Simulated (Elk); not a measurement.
AlIr, DFT, LDA (Perdew-Wang), all-electron APW+lo, core hole, Dirac cores, scalar-relativistic bands (Elk 11.2.3 with local patches), on 1 thread of Intel(R) Xeon(R) Platinum 8259CL CPU @ 2.50GHz (Skylake/Cascade Lake) (shared host).

Command: `OMP_NUM_THREADS=1 elk`

```
tasks
  0

xctype
  3

rgkmax
  7.0

gmaxvr
  12.0

lmaxapw
  8

lmaxo
  6

lmaxi
  3

nrmtscf
  1.5

nempty
  5

epspot
  1e-06

epsengy
  1e-05

maxscl
  120

lradstp
  4

swidth
  0.003

sppath
  './'

avec
  0.00000000000 5.65888853167 5.65888853167
  5.65888853167 0.00000000000 5.65888853167
  5.65888853167 5.65888853167 0.00000000000

atoms
  3
  'Al.in'
  2
  0.000000000000 0.000000000000 0.000000000000   0.000 0.000 0.000
  0.500000000000 0.500000000000 0.500000000000   0.000 0.000 0.000
  'Ir_h1.in'
  1
  0.250000000000 0.250000000000 0.250000000000   0.000 0.000 0.000
  'Ir.in'
  1
  0.750000000000 0.750000000000 0.750000000000   0.000 0.000 0.000

ngridk
  7 7 7
```

Ir_h1.in (head):

```
 'Ir_h1'    : spsymb
  -77.0000    : spzn
  0.227921E-06    2.6000    45.0507    700    : rminsp, rmt, rmaxsp, nrmt
  22                                        : nstsp
   1   0   1   2.00000  T    : nsp, lsp, ksp, occsp, spcore
   2   0   1   2.00000  T
   2   1   1   2.00000  T
   2   1   2   4.00000  T
   3   0   1   2.00000  T
   3   1   1   2.00000  T
   3   1   2   4.00000  T
   3   2   2   4.00000  T
   3   2   3   6.00000  T
   4   0   1   2.00000  T
   4   1   1   2.00000  T
   4   1   2   4.00000  T
   4   2   2   4.00000  T
   4   2   3   5.00000  T
   4   3   3   6.00000  F
   4   3   4   8.00000  F
   5   0   1   2.00000  T
   5   1   1   2.00000  F
   5   1   2   4.00000  F
   5   2   2   4.00000  F
   5   2   3   4.00000  F
   6   0   1   2.00000  F
```

Sphere radii: Al 2.04, Ir_h1 2.60, Ir 2.60 bohr.

Q: How large is the problem that the program sets up?

A: 20 irreducible k-points, 285 basis functions at the first k-point.

Q: About how long does it take, and how much memory?

A: 24 s of wall time for 18 SCF iterations, with a peak of 0.08 GiB. Times on shared machines scatter by tens of per cent.
